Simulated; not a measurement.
Orbital-resolved density of states of NaGdS2

```xyz
4
Lattice="2.0067 1.1586 6.6396 -2.0067 1.1586 6.6396 0.0000 -2.3172 6.6396" Properties=species:S:1:pos:R:3 pbc="T T T"
Na    0.0000    0.0000    0.0000
Gd    0.0000    0.0000    9.9594
S     0.0000    0.0000    4.8746
S     0.0000    0.0000   15.0443
```

Atoms are numbered in the order listed.

Structure: COD 4004089, as refined from experiment and not relaxed.

Where the f shell is localised, expect the real compound to differ from this run without U.

Other magnetic orders may lie lower; this is the state that the run reached.

Spin–orbit coupling is left out, though it moves levels of the heavy atoms by tenths of an eV or more.

Method: DFT, PBE, all-electron LAPW, scalar-relativistic.

Settings: a Γ-centred 10×10×10 k mesh, Fermi–Dirac smearing of 0.03 eV, basis error target 1 meV/atom, spin-polarised from start moments Gd2 7 μB, ending with a cell moment of 7.00 μB.

States per eV for one atom of each kind, in 0.4 eV bins named by their centres, from the valence-band top, projected on a minimal set of Löwdin-orthogonalised atomic shells; orbitals are real harmonics on the Cartesian axes, equal curves share a column, and empty bins are left out, as is all above 5.2 eV, near the top of the computed bands.

Gd2 4f:

```
# E all all_up all_dn fz3_up fz3_dn fxz2_up=fyz2_up fxz2_dn=fyz2_dn fz(x2-y2)_up=fxyz_up fz(x2-y2)_dn=fxyz_dn fx(x2-3y2)_up fx(x2-3y2)_dn fy(3x2-y2)_up fy(3x2-y2)_dn
-10.7 0.01 0.01 0.00 0.00 0.00 0.00 0.00 0.00 0.00 0.00 0.00 0.00 0.00
-3.5 16.95 16.95 0.00 2.46 0.00 2.43 0.00 2.39 0.00 2.43 0.00 2.43 0.00
-3.1 0.12 0.12 0.00 0.00 0.00 0.02 0.00 0.03 0.00 0.02 0.00 0.01 0.00
-2.7 0.14 0.13 0.01 0.01 0.00 0.02 0.00 0.02 0.00 0.02 0.00 0.02 0.00
-2.3 0.06 0.06 0.01 0.00 0.00 0.01 0.00 0.01 0.00 0.00 0.00 0.00 0.00
-1.9 0.04 0.03 0.01 0.00 0.00 0.00 0.00 0.01 0.00 0.01 0.00 0.00 0.00
-1.5 0.08 0.05 0.03 0.00 0.00 0.01 0.00 0.01 0.01 0.01 0.01 0.00 0.00
-1.1 0.13 0.05 0.08 0.00 0.01 0.01 0.01 0.01 0.02 0.00 0.01 0.01 0.01
-0.7 0.20 0.06 0.14 0.01 0.02 0.01 0.01 0.01 0.03 0.01 0.01 0.01 0.03
-0.3 0.05 0.03 0.02 0.01 0.00 0.00 0.00 0.01 0.00 0.00 0.00 0.01 0.01
1.7 12.23 0.00 12.23 0.00 1.91 0.00 1.98 0.00 1.62 0.00 1.73 0.00 1.39
2.1 4.67 0.00 4.67 0.00 0.52 0.00 0.45 0.00 0.76 0.00 0.70 0.00 1.02
2.9 0.02 0.00 0.02 0.00 0.00 0.00 0.00 0.00 0.00 0.00 0.00 0.00 0.00
3.3 0.04 0.00 0.03 0.00 0.00 0.00 0.01 0.00 0.00 0.00 0.01 0.00 0.00
3.7 0.04 0.00 0.04 0.00 0.00 0.00 0.01 0.00 0.01 0.00 0.01 0.00 0.01
4.1 0.02 0.00 0.02 0.00 0.00 0.00 0.00 0.00 0.00 0.00 0.01 0.00 0.00
4.5 0.02 0.00 0.02 0.00 0.00 0.00 0.00 0.00 0.01 0.00 0.00 0.00 0.00
4.9 0.02 0.00 0.02 0.00 0.00 0.00 0.00 0.00 0.00 0.00 0.00 0.00 0.00
```

Gd2 5d:

```
# E all all_up all_dn dz2_up dz2_dn dxz_up=dyz_up dxz_dn=dyz_dn dx2-y2_up=dxy_up dx2-y2_dn=dxy_dn
-11.1 0.31 0.17 0.14 0.00 0.00 0.05 0.04 0.03 0.03
-10.7 0.47 0.23 0.25 0.00 0.00 0.07 0.08 0.04 0.04
-3.5 0.06 0.06 0.00 0.01 0.00 0.01 0.00 0.01 0.00
-3.1 0.21 0.11 0.09 0.03 0.02 0.02 0.01 0.03 0.02
-2.7 0.55 0.28 0.28 0.07 0.07 0.04 0.04 0.07 0.06
-2.3 0.49 0.28 0.21 0.04 0.03 0.06 0.05 0.06 0.04
-1.9 0.67 0.38 0.29 0.06 0.05 0.08 0.05 0.08 0.07
-1.5 1.16 0.59 0.57 0.08 0.07 0.16 0.16 0.10 0.10
-1.1 0.35 0.16 0.19 0.04 0.04 0.03 0.04 0.03 0.04
-0.7 0.17 0.10 0.08 0.01 0.01 0.03 0.02 0.02 0.01
-0.3 0.04 0.04 0.00 0.01 0.00 0.01 0.00 0.00 0.00
1.7 0.13 0.00 0.13 0.00 0.03 0.00 0.02 0.00 0.03
2.1 0.18 0.12 0.07 0.05 0.02 0.02 0.01 0.02 0.01
2.5 0.53 0.48 0.05 0.18 0.02 0.07 0.01 0.08 0.01
2.9 1.07 0.77 0.30 0.24 0.11 0.12 0.04 0.15 0.05
3.3 1.33 0.79 0.53 0.23 0.18 0.14 0.08 0.15 0.10
3.7 1.53 0.77 0.76 0.32 0.19 0.08 0.13 0.14 0.15
4.1 1.46 0.79 0.67 0.27 0.27 0.08 0.08 0.18 0.12
4.5 1.57 0.86 0.71 0.24 0.29 0.08 0.07 0.23 0.14
4.9 2.20 1.51 0.69 0.38 0.19 0.11 0.08 0.46 0.17
```

S3 3p:

```
# E all all_up all_dn pz_up pz_dn px_up=py_up px_dn=py_dn
-3.5 0.21 0.21 0.00 0.06 0.00 0.08 0.00
-3.1 0.38 0.20 0.18 0.06 0.05 0.07 0.06
-2.7 1.23 0.57 0.66 0.22 0.23 0.18 0.21
-2.3 1.59 0.82 0.77 0.24 0.24 0.29 0.26
-1.9 1.44 0.72 0.72 0.26 0.27 0.23 0.23
-1.5 2.55 1.20 1.34 0.34 0.33 0.43 0.51
-1.1 2.02 0.84 1.18 0.34 0.49 0.25 0.34
-0.7 2.10 1.00 1.10 0.33 0.37 0.33 0.37
-0.3 0.54 0.45 0.09 0.17 0.04 0.14 0.03
0.1 0.02 0.02 0.00 0.01 0.00 0.01 0.00
1.7 0.02 0.00 0.02 0.00 0.01 0.00 0.01
2.1 0.11 0.01 0.10 0.01 0.04 0.00 0.03
2.5 0.04 0.04 0.00 0.02 0.00 0.01 0.00
2.9 0.09 0.06 0.02 0.03 0.01 0.02 0.00
3.3 0.09 0.05 0.04 0.02 0.02 0.01 0.01
3.7 0.11 0.06 0.05 0.03 0.02 0.01 0.02
4.1 0.10 0.06 0.04 0.03 0.02 0.02 0.01
4.5 0.10 0.05 0.05 0.02 0.02 0.02 0.01
4.9 0.13 0.08 0.05 0.02 0.02 0.03 0.02
```

Na1 3s:

```
# E all all_up all_dn
-11.5 0.04 0.02 0.02
-11.1 0.11 0.06 0.05
-10.7 0.13 0.06 0.07
-3.5 0.02 0.02 0.00
-3.1 0.04 0.02 0.02
-2.7 0.17 0.08 0.09
-2.3 0.15 0.07 0.08
-1.9 0.04 0.02 0.02
-1.5 0.01 0.01 0.01
-1.1 0.03 0.01 0.01
-0.7 0.02 0.01 0.01
1.7 0.01 0.00 0.01
2.1 0.01 0.00 0.00
2.5 0.01 0.01 0.00
2.9 0.03 0.02 0.01
3.3 0.02 0.01 0.01
3.7 0.05 0.03 0.02
4.1 0.08 0.06 0.03
4.5 0.19 0.10 0.09
4.9 0.28 0.16 0.12
```

Gd2 6s:

```
# E all all_up all_dn
-11.5 0.09 0.05 0.04
-11.1 0.27 0.14 0.13
-10.7 0.09 0.04 0.05
-3.5 0.04 0.04 0.00
-3.1 0.10 0.05 0.05
-2.7 0.25 0.11 0.14
-2.3 0.12 0.06 0.06
-1.9 0.03 0.01 0.02
-1.5 0.04 0.02 0.02
-1.1 0.03 0.01 0.01
-0.7 0.01 0.01 0.00
2.5 0.01 0.01 0.00
2.9 0.03 0.02 0.01
3.3 0.02 0.01 0.01
3.7 0.03 0.02 0.02
4.1 0.03 0.01 0.02
4.5 0.05 0.03 0.02
4.9 0.08 0.05 0.03
```

S3 3s:

```
# E all all_up all_dn
-11.5 0.14 0.08 0.06
-11.1 1.26 0.67 0.58
-10.7 2.73 1.31 1.42
-3.1 0.01 0.00 0.00
-2.7 0.02 0.01 0.01
-2.3 0.02 0.01 0.01
-1.9 0.02 0.01 0.01
-1.5 0.03 0.01 0.01
-1.1 0.02 0.01 0.01
-0.7 0.01 0.00 0.00
3.7 0.01 0.00 0.00
4.1 0.02 0.01 0.01
4.5 0.05 0.03 0.02
4.9 0.08 0.04 0.03
```

The run behind this (4 atoms in its input) took 3.2 min of wall time on one thread (processor not recorded). The program was a development build.
